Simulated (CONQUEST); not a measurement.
## InAs under changes of volume

One of the cells (27.489 Å³/atom); the others are scaled copies at fixed shape and fractional positions:

```xyz
4
Lattice="4.2681 0.0000 0.0000 0.0000 4.2681 0.0000 0.0000 0.0000 6.0360" Properties=species:S:1:pos:R:3 pbc="T T T"
In    0.0000    0.0000    0.0000
In    2.1340    2.1340    3.0180
As    0.0000    2.1340    1.5090
As    2.1340    0.0000    4.5270
```

```yaml
Program: CONQUEST 1.3
Functional: PBE
Potentials_or_basis: PseudoDojo NC PBE, DZ, grid of 40 × 40 × 60 points
k_mesh: 6 × 6 × 5
Occupations: fermi-dirac, width 0.05 eV
Spin: no spin polarisation
```

```csv
volume (Å³/atom),energy over the lowest point (meV/atom),pressure (GPa)
25.840,105.29,10.1
26.389,74.86,7.8
26.939,50.52,6.4
27.489,31.04,4.9
28.039,16.29,3.6
28.588,?,?
29.138,0.00,1.2
```

Question: What does the run at 28.588 Å³/atom give?

Answer: Energy over the lowest point 5.98 meV/atom; pressure 2.3 GPa.

Worked out: A Birch-Murnaghan fit of order 3 (a polynomial in V^(-2/3)) to the other rows has its minimum at 29.80 Å³/atom, just outside them, with B0 = V·E''(V) = 53 GPa and B' = 3.5. It gives 6.17 meV/atom at 28.588 Å³/atom, against the run's 5.98, and -dE/dV = 2.4 GPa, against 2.3.

Energies are extrapolated to zero smearing.

Caveats: the atomic basis is small; the basis of atomic orbitals isn't converged, which shifts pressures, moduli and gaps; the run breaks the cell's symmetry a little (some runs).

Cost: 7 timed runs behind this (PBE equation of state) took 29 to 34 s of wall time each (median 32 s), on one thread of Intel Xeon Platinum 8488C (Sapphire Rapids). Launch command: `Conquest`. The hosts were shared with other jobs.
